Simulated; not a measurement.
Be₂B: levels along high-symmetry lines

```
Be B
1.0
     0.00000    2.33500    2.33500
     2.33500    0.00000    2.33500
     2.33500    2.33500    0.00000
Be B
2 1
Direct
  0.25000 0.25000 0.25000
  0.75000 0.75000 0.75000
  0.00000 0.00000 0.00000
```

Atom numbers follow the list: Be1, Be2, B3.

The conventional cell has a = 4.670 Å, b = 4.670 Å, c = 4.670 Å, α = 90.00°, β = 90.00°, γ = 90.00°. Be (atom 1) is surrounded by 4 B at 2.02 Å. B (atom 3) has 8 Be at 2.02 Å as nearest neighbours.

The geometry is COD entry 9009052, unchecked; take it as a test cell.

Computed with DFT, PBE, all-electron LAPW, scalar-relativistic.

The runs use a Γ-centred 12×12×12 k mesh, Fermi–Dirac smearing of 0.03 eV, basis error target 1 meV/atom, no spin polarisation.

Points in fractions of the reciprocal vectors of this cell: Γ (0, 0, 0), X (0.5, 0, 0.5), U (0.625, 0.25, 0.625), K (0.375, 0.375, 0.75), L (0.5, 0.5, 0.5), W (0.5, 0.25, 0.75). The path joins them by straight lines in the order Γ–X–U–K–Γ–L–W–X; legs that retrace an earlier one aren't tabulated. Energies are in eV from the Fermi level.

(1) List the levels at Γ between -8 and 4 eV.

(2) List the levels at W between -8 and 4 eV.

(3) List the levels at K between -8 and 4 eV.

(4) What is the band gap?

Results:

(1) 2.67 (×3).

(2) -6.42, -3.86, -3.77 (×2).

(3) -6.67, -4.49, -4.20, -1.66.

(4) none: with an odd electron count and no spin polarisation the bands can't all be full, a metal in this set-up (spin order or a larger cell could open a gap).

Time and hardware: the run behind this (3 atoms in its input) took 2.1 s on one thread (processor not recorded). The program was a development build.
